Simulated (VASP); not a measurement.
Here is a VASP 6.6.1 calculation.

The input INCAR:

```
PREC = Accurate ; ENCUT = 600
EDIFF = 1E-6 ; ISMEAR = -1
SIGMA = 0.05 ; LREAL = F
LASPH = T ; NELM = 100
ALGO = Normal ; ISIF = 3
LWAVE = F ; LCHARG = F
GGA = PE ; IVDW = 13
IBRION = 2 ; NSW = 40
EDIFFG = -0.01
```

KPOINTS

```
regular mesh
0
Gamma
  7 7 7
```

The input POSCAR:

```
RbCl
1.0
    3.9359705100      0.0000000000      0.0000000000
    0.0000000000      3.9359705100      0.0000000000
    0.0000000000      0.0000000000      3.9359705100
Rb Cl
1 1
Direct
    0.0000000000      0.0000000000      0.0000000000
    0.5000000000      0.5000000000      0.5000000000
```

Potentials or basis: VASP PAW PBE potentials, release 64 (Rb_sv, Cl).

The run is started by

```bash
$ cat potpaw_PBE.64/Rb_sv/POTCAR potpaw_PBE.64/Cl/POTCAR > POTCAR
$ mpirun -np 1 vasp_std > vasp.out
```

Task: Predict the relaxed cell.

Result: a = 3.958 Å, b = 3.958 Å, c = 3.958 Å, α = 90.00°, β = 90.00°, γ = 90.00°.

Task: Predict the dispersion energy per atom.

Result: -0.126 eV.

Final structure:
```yaml
crystal:
  lattice:
    - [3.95800, 0.00000, 0.00000]
    - [0.00000, 3.95800, 0.00000]
    - [0.00000, 0.00000, 3.95800]
  atoms:
    - { symbol: Rb, position: [0.00000, 0.00000, 0.00000] }
    - { symbol: Cl, position: [0.50000, 0.50000, 0.50000] }
```

The PBE+D4 cell relaxation behind this (2 atoms in its input) needed 16 s of wall time on one MPI rank of AMD EPYC 9R45 (Zen 5). The host was shared, so the time is rough.
